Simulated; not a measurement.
**LaB6 (CaB6 type): zero-pressure volume and bulk modulus with r²SCAN + D3(BJ)-ATM, part 1 of 2**

What volume and stiffness does r²SCAN + D3(BJ)-ATM give for LaB6 (CaB6 type)?

Computed with an electronic-structure code (DFT r²SCAN + D3(BJ)-ATM, scalar-relativistic, plane waves, PAW, unless a step's input says otherwise).

1 further run of the same task is left out (set aside as unsound or not needed).

**Experimental background.**

From “Magnetostriction of AlFe2B2 in High Magnetic Fields”, 2020, arxiv:2008.00057, for a powder of LaB6 at 300 K: lattice constant a 4.157 ± 0.0001 Å.

The results are compared with them further down.

### Step 1. Starting point

It takes space group Pm-3m (No. 221, cubic). The conventional cell has a = 4.157 Å, b = 4.157 Å, c = 4.157 Å, α = 90.00°, β = 90.00°, γ = 90.00°. Around La (site symmetry m-3m) lie 24 B at 3.05 Å. B (site symmetry 4mm) has 5 B at 1.66 to 1.77 Å as nearest neighbours.

Structure file:

```
CELL_PARAMETERS angstrom
4.15700 0.00000 0.00000
0.00000 4.15700 0.00000
0.00000 0.00000 4.15700
ATOMIC_POSITIONS crystal
La 0.00000 0.00000 0.00000
B 0.19975 0.50000 0.50000
B 0.80025 0.50000 0.50000
B 0.50000 0.50000 0.19975
B 0.50000 0.50000 0.80025
B 0.50000 0.19975 0.50000
B 0.50000 0.80025 0.50000
```

At PBE, an earlier run found -0.28 GPa for this cell of 10.262 Å³/atom (6×6×6 mesh), a metal on this mesh.

### Step 2. At the given cell

input.yaml reads:

```yaml
crystal:
  lattice:
    - [4.1569950254, 0.0, 0.0]
    - [0.0, 4.1569950254, 0.0]
    - [0.0, 0.0, 4.1569950254]
  atoms:
    - { symbol: La, position: [0.0, 0.0, 0.0] }
    - { symbol: B, position: [0.19974673, 0.5, 0.5] }
    - { symbol: B, position: [0.80025327, 0.5, 0.5] }
    - { symbol: B, position: [0.5, 0.5, 0.19974673] }
    - { symbol: B, position: [0.5, 0.5, 0.80025327] }
    - { symbol: B, position: [0.5, 0.19974673, 0.5] }
    - { symbol: B, position: [0.5, 0.80025327, 0.5] }
basis:
  ecutwfc: 500
  ecutrho_ratio: 4
kpoints:
  mp_grid: { grid: [6, 6, 6] }
hamiltonian:
  xc: r2scan
  dispersion: d3bjatm
scf:
  occupations: { method: gaussian, width: 0.05 }
output:
  forces: true
  stress: true
  eigenvalues: true
relax:
  f_tol: 0.02
  max_steps: 40
```

Started as:

```console
$ dft run input.yaml --threads 8 --pin off --max-ram 12288MiB --backend cpu --events-out ev --progress --plain --runs-dir out
```

What it wrote, shortened:

```text
Warning: output.stress: scf.convergence.dr2_threshold = 1e-7 eV (the SCF's general default) is looser than the 7e-10 eV advised for a printed stress (1e-10 eV for each atom of the cell: 7). What an SCF threshold leaves in a stress goes as its square root, and in the free energy as the [...]
Warning: RAYON_NUM_THREADS=8 ignored (pool sized by the plan → 8); use --threads N
[...]
Pseudopotentials: kind: paw
Pseudopotential: La, paw, valence charge 11, recommended cutoff 500 eV (meta_gga), La.paw
Pseudopotential: B, paw, valence charge 3, recommended cutoff 500 eV (meta_gga), B.paw
Functional definition: r2SCAN
[...]
Crystal: 7 atoms, lattice volume = 71.835 Å³
Basis set: ecut = 500 eV, 1839 PW (Γ), exchange–correlation on 128×128×128 points (64 copies of the dense FFT grid, shifted against one another)
Bands: 22, of which v1, the nominal top of the filled ones, is band 15 counted from 1 (14 counted from 0)
Symmetry: 48 space group operations
Space group: Pm-3m (ITA 221), of the structure as read, at distance tolerance 4.2e-5 Å
k-points: 20 of 216
[...]
SCF iter   1: F=—  HF=-7209.009997 eV  |F-HF|=—  |Δ(HF+E_count)|=         —  Δρ=1.01e-2  dr2=9.66e-2  dr2_τ=8.93e-1  ethr=1.77e-3  ⟨swp⟩=5.5  Hψ=2191  notcnv=0  defer=1
[...]
relax step   1: F+E_penalty+E_count = -7209.11217432 eV  Δ(F+E_penalty+E_count) = +0.000e0 eV  max|allowed force component| = 5.898e-2 eV/Å  Δτ_max = 0.0000 Å  (6 SCF iters, dr2 threshold 1.00e-5 eV, accepted)
[...]
SCF converged after 2 iterations
Free energy (F): -7209.112341 eV
[...]
E sigma→0 (E₀):  -7209.111280 eV
Entropy (-TS):   -0.002123 eV (-0.303 meV/atom)
Fermi energy:    12.337664 eV
[...]
--- Forces (eV/Å), atoms counted from 1 ---
  atom   1  La    -0.00000000     0.00000000    -0.00000000
  atom   2  B     -0.00019733     0.00000000    -0.00000000
  atom   3  B      0.00019733    -0.00000000     0.00000000
  atom   4  B     -0.00000000    -0.00000000    -0.00019733
  atom   5  B     -0.00000000    -0.00000000     0.00019733
  atom   6  B     -0.00000000    -0.00019733     0.00000000
  atom   7  B      0.00000000     0.00019733     0.00000000
[...]
--- Stress (GPa, compression-positive) ---
       -1.989353       0.000000       0.000000
        0.000000      -1.989353       0.000000
       -0.000000       0.000000      -1.989353
  P = ⅓ Tr σ = -1.9894 GPa (-19.894 kbar)
--- Band table (eV; the first three rows and the last of 20) ---
[... band rows left out ...]
[...]
--- Relaxed structure (3 steps of the walk, 3 accepted, 0 SCFs on fresh bases) ---
  F+E_penalty+E_count = -7209.11234100 eV   max|allowed force component| = 1.244e-4 eV/Å
  atoms:
    - { symbol: La, position: [5.5888697374332004e-21, 9.314782895721837e-21, -3.7259131582887055e-21] }
    - { symbol: B, position: [0.19997432205135357, 0.49999999999999994, 0.49999999999999994] }
    - { symbol: B, position: [0.8000256779486464, 0.49999999999999994, 0.49999999999999994] }
    - { symbol: B, position: [0.49999999999999994, 0.49999999999999994, 0.19997432205135357] }
    - { symbol: B, position: [0.49999999999999994, 0.49999999999999994, 0.8000256779486464] }
    - { symbol: B, position: [0.49999999999999994, 0.19997432205135357, 0.49999999999999994] }
    - { symbol: B, position: [0.49999999999999994, 0.8000256779486464, 0.49999999999999994] }
```

Run time: 3.1 s. Hardware: 8 threads of Arm Neoverse V2, shared host; peak memory 0.57 GiB.

Step by step:

```
step  energy from step 1 (meV/atom)  largest force component (eV/Å)
   1                            0.0                           0.059
   2                            0.0                           0.032
   3                            0.0                           0.000
```

Step 1 is the start. The run keeps the 48 symmetry operations that it found, so it can't reach a distortion that breaks them.

Result: volume 10.262 Å³/atom, pressure -1.99 GPa, metallic.

### Step 3. Stepping to 10.126 Å³/atom

input.yaml reads:

```yaml
crystal:
  lattice:
    - [4.1385360009, 0.0, 0.0]
    - [0.0, 4.1385360009, 0.0]
    - [0.0, 0.0, 4.1385360009]
  atoms:
    - { symbol: La, position: [0.0, 0.0, 0.0] }
    - { symbol: B, position: [0.1999743221, 0.5, 0.5] }
    - { symbol: B, position: [0.8000256779, 0.5, 0.5] }
    - { symbol: B, position: [0.5, 0.5, 0.1999743221] }
    - { symbol: B, position: [0.5, 0.5, 0.8000256779] }
    - { symbol: B, position: [0.5, 0.1999743221, 0.5] }
    - { symbol: B, position: [0.5, 0.8000256779, 0.5] }
basis:
  ecutwfc: 500
  ecutrho_ratio: 4
kpoints:
  mp_grid: { grid: [6, 6, 6] }
hamiltonian:
  xc: r2scan
  dispersion: d3bjatm
scf:
  occupations: { method: gaussian, width: 0.05 }
output:
  forces: true
  stress: true
  eigenvalues: true
relax:
  f_tol: 0.01
  max_steps: 40
```

Started as:

```console
$ dft run input.yaml --threads 8 --pin off --max-ram 12288MiB --backend cpu --events-out ev --progress --plain --runs-dir out
```

What it wrote, shortened:

```text
Warning: output.stress: scf.convergence.dr2_threshold = 1e-7 eV (the SCF's general default) is looser than the 7e-10 eV advised for a printed stress (1e-10 eV for each atom of the cell: 7). What an SCF threshold leaves in a stress goes as its square root, and in the free energy as the [...]
Warning: RAYON_NUM_THREADS=8 ignored (pool sized by the plan → 8); use --threads N
[...]
[... 4 set-up lines as earlier in the session ...]
[...]
Crystal: 7 atoms, lattice volume = 70.883 Å³
Basis set: ecut = 500 eV, 1791 PW (Γ), exchange–correlation on 128×128×128 points (64 copies of the dense FFT grid, shifted against one another)
Bands: 22, of which v1, the nominal top of the filled ones, is band 15 counted from 1 (14 counted from 0)
[... 1 set-up line as earlier in the session ...]
Space group: Pm-3m (ITA 221), of the structure as read, at distance tolerance 4.1e-5 Å
[...]
  atom   3  B     -0.00015703    -0.00000000     0.00000000
  atom   4  B     -0.00000000    -0.00000000     0.00015703
  atom   5  B     -0.00000000     0.00000000    -0.00015703
  atom   6  B     -0.00000000     0.00015703    -0.00000000
  atom   7  B      0.00000000    -0.00015703     0.00000000
[...]
--- Stress (GPa, compression-positive) ---
        0.407884       0.000000       0.000000
       -0.000000       0.407884       0.000000
       -0.000000       0.000000       0.407884
  P = ⅓ Tr σ = 0.4079 GPa (4.079 kbar)
--- Band table (eV; the first three rows and the last of 20) ---
[... band rows left out ...]
[...]
--- Relaxed structure (3 steps of the walk, 3 accepted, 0 SCFs on fresh bases) ---
  F+E_penalty+E_count = -7209.11711161 eV   max|allowed force component| = 9.730e-5 eV/Å
  atoms:
    - { symbol: La, position: [-7.485063539720085e-21, 3.742531769860429e-21, 1.8712658849301396e-21] }
    - { symbol: B, position: [0.19979042890615464, 0.5, 0.5] }
    - { symbol: B, position: [0.8002095710938454, 0.5, 0.5] }
    - { symbol: B, position: [0.5, 0.5, 0.19979042890615464] }
    - { symbol: B, position: [0.5, 0.5, 0.8002095710938454] }
    - { symbol: B, position: [0.5, 0.19979042890615464, 0.5] }
    - { symbol: B, position: [0.5, 0.8002095710938454, 0.5] }
```

Wall time 2.9 s (8 threads of Arm Neoverse V2, shared host); peak memory 0.56 GiB.

How the relaxation went:

```
step  energy from step 1 (meV/atom)  largest force component (eV/Å)
   1                            0.0                           0.049
   2                            0.0                           0.026
   3                            0.0                           0.000
```

Step 1 is the start.

Result: volume 10.126 Å³/atom, pressure 0.41 GPa, no gap.

### Step 4. Stepping to 10.149 Å³/atom

input.yaml reads:

```yaml
crystal:
  lattice:
    - [4.1415938116, 0.0, 0.0]
    - [0.0, 4.1415938116, 0.0]
    - [0.0, 0.0, 4.1415938116]
  atoms:
    - { symbol: La, position: [0.0, 0.0, 0.0] }
    - { symbol: B, position: [0.1997904289, 0.5, 0.5] }
    - { symbol: B, position: [0.8002095711, 0.5, 0.5] }
    - { symbol: B, position: [0.5, 0.5, 0.1997904289] }
    - { symbol: B, position: [0.5, 0.5, 0.8002095711] }
    - { symbol: B, position: [0.5, 0.1997904289, 0.5] }
    - { symbol: B, position: [0.5, 0.8002095711, 0.5] }
basis:
  ecutwfc: 500
  ecutrho_ratio: 4
kpoints:
  mp_grid: { grid: [6, 6, 6] }
hamiltonian:
  xc: r2scan
  dispersion: d3bjatm
scf:
  occupations: { method: gaussian, width: 0.05 }
output:
  forces: true
  stress: true
  eigenvalues: true
relax:
  f_tol: 0.01
  max_steps: 40
```

Started as:

```console
$ dft run input.yaml --threads 8 --pin off --max-ram 12288MiB --backend cpu --events-out ev --progress --plain --runs-dir out
```

What it wrote, shortened:

```text
Warning: output.stress: scf.convergence.dr2_threshold = 1e-7 eV (the SCF's general default) is looser than the 7e-10 eV advised for a printed stress (1e-10 eV for each atom of the cell: 7). What an SCF threshold leaves in a stress goes as its square root, and in the free energy as the [...]
Warning: RAYON_NUM_THREADS=8 ignored (pool sized by the plan → 8); use --threads N
[...]
[... 4 set-up lines as earlier in the session ...]
[...]
Crystal: 7 atoms, lattice volume = 71.040 Å³
Basis set: ecut = 500 eV, 1839 PW (Γ), exchange–correlation on 128×128×128 points (64 copies of the dense FFT grid, shifted against one another)
Bands: 22, of which v1, the nominal top of the filled ones, is band 15 counted from 1 (14 counted from 0)
[... 2 set-up lines as earlier in the session ...]
[...]
  atom   2  B      0.00814865     0.00000000     0.00000000
  atom   3  B     -0.00814865    -0.00000000     0.00000000
  atom   4  B     -0.00000000    -0.00000000     0.00814865
  atom   5  B     -0.00000000    -0.00000000    -0.00814865
  atom   6  B     -0.00000000     0.00814865     0.00000000
  atom   7  B      0.00000000    -0.00814865     0.00000000
[...]
--- Stress (GPa, compression-positive) ---
       -0.004226       0.000000       0.000000
        0.000000      -0.004226       0.000000
       -0.000000       0.000000      -0.004226
  P = ⅓ Tr σ = -0.0042 GPa (-0.042 kbar)
--- Band table (eV; the first three rows and the last of 20) ---
[... band rows left out ...]
[...]
--- Relaxed structure (2 steps of the walk, 2 accepted, 0 SCFs on fresh bases) ---
  F+E_penalty+E_count = -7209.11731370 eV   max|allowed force component| = 8.142e-3 eV/Å
  atoms:
    - { symbol: La, position: [0.0, 0.0, 0.0] }
    - { symbol: B, position: [0.1997904289, 0.5, 0.5] }
    - { symbol: B, position: [0.8002095711, 0.5, 0.5] }
    - { symbol: B, position: [0.5, 0.5, 0.1997904289] }
    - { symbol: B, position: [0.5, 0.5, 0.8002095711] }
    - { symbol: B, position: [0.5, 0.1997904289, 0.5] }
    - { symbol: B, position: [0.5, 0.8002095711, 0.5] }
```

Run time: 2.3 s. Hardware: 8 threads of Arm Neoverse V2, shared host; peak memory 0.56 GiB.

Relaxation path:

```
step  energy from step 1 (meV/atom)  largest force component (eV/Å)
   1                            0.0                           0.008
   2                            0.0                           0.008
```

Step 1 is the start. The run keeps the 48 symmetry operations that it found, so it can't reach a distortion that breaks them.

Result: volume 10.149 Å³/atom, pressure 0.00 GPa, metallic.

### Step 5. Volume × 0.98 of the new zero

input.yaml: that of step 4 with these lines changed.

```diff
@@ -2,5 +2,5 @@
   lattice:
-    - [4.1415938116, 0.0, 0.0]
-    - [0.0, 4.1415938116, 0.0]
-    - [0.0, 0.0, 4.1415938116]
+    - [4.1137970424, 0.0, 0.0]
+    - [0.0, 4.1137970424, 0.0]
+    - [0.0, 0.0, 4.1137970424]
   atoms:
```

Started as:

```console
$ dft run input.yaml --threads 8 --pin off --max-ram 12288MiB --backend cpu --events-out ev --progress --plain --runs-dir out
```

What it wrote, shortened:

```text
Warning: output.stress: scf.convergence.dr2_threshold = 1e-7 eV (the SCF's general default) is looser than the 7e-10 eV advised for a printed stress (1e-10 eV for each atom of the cell: 7). What an SCF threshold leaves in a stress goes as its square root, and in the free energy as the [...]
Warning: RAYON_NUM_THREADS=8 ignored (pool sized by the plan → 8); use --threads N
[...]
[... 4 set-up lines as earlier in the session ...]
[...]
Crystal: 7 atoms, lattice volume = 69.619 Å³
Basis set: ecut = 500 eV, 1791 PW (Γ), exchange–correlation on 128×128×128 points (64 copies of the dense FFT grid, shifted against one another)
Bands: 22, of which v1, the nominal top of the filled ones, is band 15 counted from 1 (14 counted from 0)
[... 2 set-up lines as earlier in the session ...]
[...]
  atom   3  B     -0.00011972    -0.00000000     0.00000000
  atom   4  B      0.00000000    -0.00000000     0.00011972
  atom   5  B      0.00000000     0.00000000    -0.00011972
  atom   6  B     -0.00000000     0.00011972     0.00000000
  atom   7  B      0.00000000    -0.00011972     0.00000000
[...]
--- Stress (GPa, compression-positive) ---
        3.829639      -0.000000       0.000000
       -0.000000       3.829639       0.000000
       -0.000000       0.000000       3.829639
  P = ⅓ Tr σ = 3.8296 GPa (38.296 kbar)
--- Band table (eV; the first three rows and the last of 20) ---
[... band rows left out ...]
[...]
--- Relaxed structure (3 steps of the walk, 3 accepted, 0 SCFs on fresh bases) ---
  F+E_penalty+E_count = -7209.10059430 eV   max|allowed force component| = 4.606e-5 eV/Å
  atoms:
    - { symbol: La, position: [-1.506015226754354e-20, -1.5060152267543597e-20, 4.1800319504469164e-37] }
    - { symbol: B, position: [0.1995568270299267, 0.5, 0.5] }
    - { symbol: B, position: [0.8004431729700735, 0.5, 0.5] }
    - { symbol: B, position: [0.5, 0.5, 0.1995568270299267] }
    - { symbol: B, position: [0.5, 0.5, 0.8004431729700735] }
    - { symbol: B, position: [0.5, 0.1995568270299267, 0.5] }
    - { symbol: B, position: [0.5, 0.8004431729700735, 0.5] }
```

Wall time 3 s (8 threads of Arm Neoverse V2, shared host); peak memory 0.56 GiB.

Relaxation path:

```
step  energy from step 1 (meV/atom)  largest force component (eV/Å)
   1                            0.0                           0.066
   2                            0.0                           0.035
   3                            0.0                           0.000
```

Step 1 is the start.

Read off: volume 9.946 Å³/atom, pressure 3.83 GPa, metallic.

### Step 6. Volume × 1.02 of the new zero

input.yaml: that of step 5 with these lines changed.

```diff
@@ -2,5 +2,5 @@
   lattice:
-    - [4.1137970424, 0.0, 0.0]
-    - [0.0, 4.1137970424, 0.0]
-    - [0.0, 0.0, 4.1137970424]
+    - [4.1690223845, 0.0, 0.0]
+    - [0.0, 4.1690223845, 0.0]
+    - [0.0, 0.0, 4.1690223845]
   atoms:
```

Started as:

```console
$ dft run input.yaml --threads 8 --pin off --max-ram 12288MiB --backend cpu --events-out ev --progress --plain --runs-dir out
```

What it wrote, shortened:

```text
Warning: output.stress: scf.convergence.dr2_threshold = 1e-7 eV (the SCF's general default) is looser than the 7e-10 eV advised for a printed stress (1e-10 eV for each atom of the cell: 7). What an SCF threshold leaves in a stress goes as its square root, and in the free energy as the [...]
Warning: RAYON_NUM_THREADS=8 ignored (pool sized by the plan → 8); use --threads N
[...]
[... 4 set-up lines as earlier in the session ...]
[...]
Crystal: 7 atoms, lattice volume = 72.461 Å³
Basis set: ecut = 500 eV, 1839 PW (Γ), exchange–correlation on 128×128×128 points (64 copies of the dense FFT grid, shifted against one another)
Bands: 22, of which v1, the nominal top of the filled ones, is band 15 counted from 1 (14 counted from 0)
[... 2 set-up lines as earlier in the session ...]
[...]
  atom   3  B      0.00026926    -0.00000000     0.00000000
  atom   4  B     -0.00000000     0.00000000    -0.00026926
  atom   5  B     -0.00000000    -0.00000000     0.00026926
  atom   6  B     -0.00000000    -0.00026926     0.00000000
  atom   7  B      0.00000000     0.00026926     0.00000000
[...]
--- Stress (GPa, compression-positive) ---
       -3.482818      -0.000000       0.000000
       -0.000000      -3.482818       0.000000
        0.000000       0.000000      -3.482818
  P = ⅓ Tr σ = -3.4828 GPa (-34.828 kbar)
--- Band table (eV; the first three rows and the last of 20) ---
[... band rows left out ...]
[...]
--- Relaxed structure (4 steps of the walk, 4 accepted, 0 SCFs on fresh bases) ---
  F+E_penalty+E_count = -7209.10163124 eV   max|allowed force component| = 2.278e-4 eV/Å
  atoms:
    - { symbol: La, position: [-1.8575820702790846e-20, -1.857582070279077e-20, -7.43032828111631e-21] }
    - { symbol: B, position: [0.20009703255129635, 0.5, 0.5] }
    - { symbol: B, position: [0.7999029674487037, 0.5, 0.5] }
    - { symbol: B, position: [0.5, 0.5, 0.20009703255129635] }
    - { symbol: B, position: [0.5, 0.5, 0.7999029674487037] }
    - { symbol: B, position: [0.5, 0.20009703255129635, 0.5] }
    - { symbol: B, position: [0.5, 0.7999029674487037, 0.5] }
```

It took 3.6 s on 8 threads of Arm Neoverse V2, shared host; peak memory 0.57 GiB.

Relaxation path:

```
step  energy from step 1 (meV/atom)  largest force component (eV/Å)
   1                            0.0                           0.078
   2                            0.0                           0.042
   3                            0.0                           0.000
   4                            0.0                           0.000
```

Step 1 is the start. The run keeps the 48 symmetry operations that it found, so it can't reach a distortion that breaks them.

In short: volume 10.352 Å³/atom, pressure -3.48 GPa, metallic.

(Continued in part 2 of 2.)
